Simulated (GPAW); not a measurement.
**BeNi in GPAW: convergence with plane-wave cutoff (eV)**

The system is BeNi.

```
Ni Be
1.0
     2.58700    0.00000    0.00000
     0.00000    2.58700    0.00000
     0.00000    0.00000    2.58700
Ni Be
1 1
Direct
  0.50000 0.50000 0.50000
  0.00000 0.00000 0.00000
```

The cell comes from a database or a generator and needn't be the stable form of this composition.

- Program: GPAW 26.7.0
- Task: convergence study
- Functional: r2SCAN
- Potentials or basis: GPAW PAW data sets (gpaw-data 1.2.1)
- Cutoff: 300 eV
- Basis: pw
- k mesh: 8 × 8 × 8
- Occupations: fermi-dirac, width 0.05 eV
- Spin: collinear spin, ferromagnetic start
- Starting moments: [1.0, 0.0] μB

These are the settings of the first run; the series varies plane-wave cutoff (eV), with any setting tied to it.

Hardware: 1 thread of Arm Neoverse V2, on a shared host.

```csv
plane-wave cutoff (eV),"energy less the tightest run, at zero smearing (meV/atom)",pressure (GPa),SCF cycles,CPU time (s),peak memory (GiB)
300,84.37,0.27,15,26,0.2
350,47.44,0.55,15,26,0.2
400,20.74,1.65,15,27,0.2
500,3.15,3.17,15,36,0.21
600,0.73,3.43,15,43,0.22
700,0.37,3.46,15,44,0.22
800,0.18,3.47,15,88,0.23
1000,0.03,3.46,15,75,0.25
1200,0.00,3.45,15,140,0.27
```

Against the tightest run, the energy stays within 1 meV/atom from 600 on; the pressure stays within 0.1 GPa from 600 on. The tightest run that finished is the yardstick and may itself not be fully converged.

Caveat, for the tightest run too: the stock nickel data set gives pressures a few GPa off other programs; the PAW data sets were made with another functional, which shifts forces and pressure a little.
